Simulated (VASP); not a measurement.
## ZrCl under changes of volume

One of the cells (22.820 Å³/atom); the others are scaled copies at fixed shape and fractional positions:

```
CELL_PARAMETERS angstrom
1.71629 0.99090 8.94552
-1.71629 0.99090 8.94552
0.00000 -1.98180 8.94552
ATOMIC_POSITIONS crystal
Zr 0.87240 0.87240 0.87240
Zr 0.12760 0.12760 0.12760
Cl 0.62920 0.62920 0.62920
Cl 0.37080 0.37080 0.37080
```

```yaml
Program: VASP 6.6.1
Functional: PBE
Potentials_or_basis: VASP PAW PBE potentials, release 64 (Zr_sv, Cl)
Cutoff: 520 eV
k_mesh: 9 × 9 × 9
Occupations: fermi-dirac, width 0.05 eV
Spin: no spin polarisation
```

| volume (Å³/atom) | energy over the lowest point (meV/atom) | pressure (GPa) | largest force (eV/Å) |
| --- | --- | --- | --- |
| 21.030 | 22.04 | 5.5 | 6.328 |
| 21.478 | 9.24 | 3.6 | 6.034 |
| 21.925 | 1.62 | 1.8 | 5.752 |
| 22.820 | 0.00 | -1.2 | 5.222 |
| 23.268 | 5.17 | -2.6 | 4.973 |
| 23.715 | ? | ? | ? |

Question: What does the run at 23.715 Å³/atom give?

Answer: Energy over the lowest point 13.83 meV/atom; pressure -3.7 GPa; largest force 4.735 eV/Å.

Worked out: A Birch-Murnaghan fit of order 3 (a polynomial in V^(-2/3)) to the other rows has its minimum at 22.45 Å³/atom with B0 = V·E''(V) = 75 GPa and B' = 3.9 at fixed shape and positions, which overstates the stiffness. It gives 13.83 meV/atom at 23.715 Å³/atom, against the run's 13.83, and -dE/dV = -3.7 GPa, against -3.7.

Energies are extrapolated to zero smearing.

Caveats: forces of over 1 eV/Å show positions far from the minimum, so gaps and moduli don't describe the material at rest.

Cost: 6 timed runs behind this (PBE equation of state; inputs of 4 atoms) took 16 to 22 min of wall time each (median 19 min), on one MPI rank of Intel Xeon Platinum 8375C (Ice Lake). Launch command: `mpirun -np 1 vasp_std > vasp.out`. The hosts were shared, so the times are rough.
